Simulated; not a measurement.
# Stress against strain in LiPb

```yaml
crystal:
  lattice:
    - [2.49350, 1.43962, 2.06267]
    - [-2.49350, 1.43962, 2.06267]
    - [0.00000, -2.87925, 2.06267]
  atoms:
    - { symbol: Li, position: [0.50000, 0.50000, 0.50000] }
    - { symbol: Pb, position: [0.00000, 0.00000, 0.00000] }
```

Atom numbers follow the list: Li1, Pb2.

The conventional cell has a = 4.987 Å, b = 4.987 Å, c = 6.188 Å, α = 90.00°, β = 90.00°, γ = 120.00°. Around Li (atom 1) lie 8 Pb at 3.06 to 3.09 Å. Around Pb (atom 2) lie 8 Li at 3.06 to 3.09 Å.

The cell is COD entry 1523130, as deposited and not checked against the literature; nothing was relaxed.

No spin–orbit coupling, which matters for the heavy atoms here.

Theory: DFT, PBEsol, all-electron LAPW, scalar-relativistic.

Settings: a Γ-centred 10×10×10 k mesh, Fermi–Dirac smearing of 0.03 eV, basis error target 1 meV/atom, no spin polarisation.

The strain is applied along the Cartesian axes of the cell as listed (the other components stay zero). Fractional coordinates are held (clamped ions).

σ is the change of stress from the unstrained cell, whose pressure is -1.01 GPa (positive in compression); in σ tension is positive, so slopes are stress–strain coefficients at that pressure. In a metal the k mesh adds noise.

Only quantities that a quadratic follows smoothly over the whole series are listed; rougher ones are left out.

```tsv
εxx = εyy	σzz (GPa)	σxx (GPa)
-0.0200	-0.96	-1.69
0.0000	0.00	0.00
0.0100	0.44	0.70
0.0200	0.84	1.31
```

(1) Fit the series and read off the stiffness at zero strain.

(2) One run, at εxx = εyy = -0.0100, is withheld. Predict its row.

Results:

(1) Least-squares fits y = p0 + p1 x + p2 x² to the rows give σzz (GPa): p1 = 45, p2 = -150; σxx (GPa): p1 = 75, p2 = -470. So C13 + C23 = 45 GPa and C11 + C12 = 75 GPa, for these axes.

(2) The fits give -0.46, -0.80; the run gave -0.46, -0.80.

Time and hardware: 5 timed runs behind this (inputs of 2 atoms) took 15 to 19 s of wall time each (median 16 s), on one thread of Arm Neoverse V2 or Intel Xeon Platinum 8375C (Ice Lake). Launch command: `dft run input.yaml --threads 1 --pin off --max-ram 3072MiB --backend cpu --events-out ev --progress --plain --runs-dir out`. The hosts were shared with other jobs. The program was a development build.
